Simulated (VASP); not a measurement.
# Find the fault: PbTe, deformation potentials

PbTe, Fm-3m (no. 225), 2 atoms in the cell. PBE, deformation potentials by finite strains; PAW potentials Pb_d, Te (PBE set).

The run ends normally, but its results are wrong: gap deformation potential per relative change of volume 0.625 in place of 1.860 eV; valence deformation potential b 3.333 in place of 3.202 eV.

The input:

INCAR.step1:
```
PREC     = Accurate       # precision mode
ENCUT    = 320            # plane-wave cutoff, eV
EDIFF    = 1E-8           # SCF threshold, eV
LREAL    = F              # projectors in reciprocal space
LASPH    = T              # aspherical terms in the spheres
LWAVE    = F              # write WAVECAR
LCHARG   = F              # write CHGCAR
ALGO     = Normal         # electronic algorithm
NELM     = 100            # most SCF steps
ISMEAR   = 0              # smearing method
SIGMA    = 0.01           # smearing width, eV
EFERMI   = MIDGAP       
GGA      = PE             # functional
IBRION   = 2              # ionic algorithm
ISIF     = 3              # what is computed and relaxed
NSW      = 60             # ionic steps
EDIFFG   = -0.001         # ionic threshold
```

INCAR.step2, as INCAR.step1 but for:
```
- IBRION = 2
- ISIF = 3
- NSW = 60
- EDIFFG = -0.001
+ ISYM = 0
+ NBANDS = 18
```

INCAR.step3, as INCAR.step2 but for:
```
- ISYM = 0
+ ICORELEVEL = 1
```

KPOINTS.step1:
```
k-points
0
Gamma
  8 8 8
```

KPOINTS.step2:
```
k-points
0
Gamma
  10 10 10
```

KPOINTS.step3:
```
Automatic mesh
0
Gamma
  6 6 6
  0 0 0
```

KPOINTS_OPT:
```
Gamma, valence top, conduction bottom
9
Reciprocal
 0.0000000000  0.0000000000  0.0000000000 1
 0.5000000000  0.0000000000  0.0000000000 1
 0.0000000000  0.5000000000  0.0000000000 1
 0.0000000000  0.0000000000  0.5000000000 1
 0.5000000000  0.5000000000  0.5000000000 1
 0.5000000000  0.0000000000  0.0000000000 1
 0.0000000000  0.5000000000  0.0000000000 1
 0.0000000000  0.0000000000  0.5000000000 1
 0.5000000000  0.5000000000  0.5000000000 1
```

POSCAR.step1:
```
TePb
1.0
    0.0000000000      3.2310000000      3.2310000000
    3.2310000000      0.0000000000      3.2310000000
    3.2310000000      3.2310000000      0.0000000000
Pb Te
1 1
Direct
    0.0000000000      0.0000000000      0.0000000000
    0.5000000000      0.5000000000      0.5000000000
```

POSCAR.step2:
```
Pb Te
 1.0000000000000000
     0.0000000000000000    3.2748816239086889    3.2748816239086889
     3.2748816239086889   -0.0000000000000000    3.2748816239086889
     3.2748816239086889    3.2748816239086889    0.0000000000000000
 Pb  Te
   1   1
Direct
  0.0000000000000000  0.0000000000000000 -0.0000000000000000
  0.5000000000000001  0.5000000000000001  0.4999999999999999
```

POSCAR.step3:
```
Pb Te
 1.0000000000000000
     0.0000000000000000    3.2748597914373043    3.2748597914373043
     3.2748597914373043   -0.0000000000000000    3.2748597914373043
     3.2748597914373043    3.2748597914373043    0.0000000000000000
 Pb  Te
   1   1
Direct
  0.0000000000000000  0.0000000000000000 -0.0000000000000000
  0.5000000000000000  0.5000000000000000  0.4999999999999998
```

POSCAR.step4:
```
Pb Te
 1.0000000000000000
     0.0000000000000000    3.2749034565256236    3.2749034565256236
     3.2749034565256236   -0.0000000000000000    3.2749034565256236
     3.2749034565256236    3.2749034565256236    0.0000000000000000
 Pb  Te
   1   1
Direct
  0.0000000000000000  0.0000000000000000 -0.0000000000000000
  0.5000000000000000  0.5000000000000000  0.4999999999999999
```

POSCAR.step5:
```
Pb Te
 1.0000000000000000
     0.0000000000000000    3.2749034564528485    3.2748379588203700
     3.2749034564528485    0.0000000000000000    3.2748379588203700
     3.2749034564528485    3.2749034564528485    0.0000000000000000
 Pb  Te
   1   1
Direct
  0.0000000000000000  0.0000000000000000 -0.0000000000000000
  0.4999999999999999  0.4999999999999999  0.4999999999999999
```

POSCAR.step6:
```
Pb Te
 1.0000000000000000
     0.0000000000000000    3.2748597913645292    3.2749252889970077
     3.2748597913645292    0.0000000000000000    3.2749252889970077
     3.2748597913645292    3.2748597913645292    0.0000000000000000
 Pb  Te
   1   1
Direct
  0.0000000000000000 -0.0000000000000000  0.0000000000000000
  0.5000000000000000  0.5000000000000000  0.5000000000000000
```

Commands (each step's output is kept before the next begins):
```
cat potpaw_PBE.64/Pb_d/POTCAR potpaw_PBE.64/Te/POTCAR > POTCAR
cp INCAR.step1 INCAR
cp KPOINTS.step1 KPOINTS
cp POSCAR.step1 POSCAR
mpirun -np 2 vasp_std > vasp.out
cp CONTCAR POSCAR
cp INCAR.step2 INCAR
cp KPOINTS.step2 KPOINTS
cp POSCAR.step2 POSCAR
mpirun -np 2 vasp_std > vasp.out
cp INCAR.step3 INCAR
cp KPOINTS.step3 KPOINTS
cp POSCAR.step3 POSCAR
mpirun -np 2 vasp_std > vasp.out
cp POSCAR.step4 POSCAR
mpirun -np 2 vasp_std > vasp.out
cp POSCAR.step5 POSCAR
mpirun -np 2 vasp_std > vasp.out
cp POSCAR.step6 POSCAR
mpirun -np 2 vasp_std > vasp.out
```

## Answer

Cause: strain step below the numerical noise.

Step (strain; for the hydrostatic kind the relative change of volume): 2e-5 becomes 0.01.

Changes that mend it:
```
(POSCAR.step3)
-     0.0000000000000000    3.2748597914373043    3.2748597914373043
-     3.2748597914373043   -0.0000000000000000    3.2748597914373043
-     3.2748597914373043    3.2748597914373043    0.0000000000000000
+     0.0000000000000000    3.2639835254173089    3.2639835254173089
+     3.2639835254173089   -0.0000000000000000    3.2639835254173089
+     3.2639835254173089    3.2639835254173089    0.0000000000000000
-  0.5000000000000000  0.5000000000000000  0.4999999999999998
+  0.5000000000000000  0.5000000000000000  0.5000000000000000
(POSCAR.step4)
-     0.0000000000000000    3.2749034565256236    3.2749034565256236
-     3.2749034565256236   -0.0000000000000000    3.2749034565256236
-     3.2749034565256236    3.2749034565256236    0.0000000000000000
+     0.0000000000000000    3.2858161100073597    3.2858161100073597
+     3.2858161100073597   -0.0000000000000000    3.2858161100073597
+     3.2858161100073597    3.2858161100073597    0.0000000000000000
-  0.5000000000000000  0.5000000000000000  0.4999999999999999
+  0.5000000000000001  0.5000000000000000  0.4999999999999999
(POSCAR.step5)
-     0.0000000000000000    3.2749034564528485    3.2748379588203700
-     3.2749034564528485    0.0000000000000000    3.2748379588203700
-     3.2749034564528485    3.2749034564528485    0.0000000000000000
+     0.0000000000000000    3.2857978959883849    3.2530490797492972
+     3.2857978959883849    0.0000000000000000    3.2530490797492972
+     3.2857978959883849    3.2857978959883849    0.0000000000000000
-  0.4999999999999999  0.4999999999999999  0.4999999999999999
+  0.4999999999999999  0.4999999999999999  0.4999999999999998
(POSCAR.step6)
-     0.0000000000000000    3.2748597913645292    3.2749252889970077
-     3.2748597913645292    0.0000000000000000    3.2749252889970077
-     3.2748597913645292    3.2748597913645292    0.0000000000000000
+     0.0000000000000000    3.2639653518289933    3.2967141680680800
+     3.2639653518289933    0.0000000000000000    3.2967141680680800
+     3.2639653518289933    3.2639653518289933    0.0000000000000000
-  0.5000000000000000  0.5000000000000000  0.5000000000000000
+  0.5000000000000001  0.4999999999999999  0.4999999999999998
```

The working inputs serve as the yardstick here. Their own meshes and cutoffs needn't be converged.

Cost: 3 timed runs behind this (inputs of 2 atoms) needed 2.2 to 40 min of wall time each, on 2 MPI ranks of Intel Xeon Platinum 8559C (Emerald Rapids). Of these: PBE relaxation, 40 min. The hosts were shared, so the times are rough.
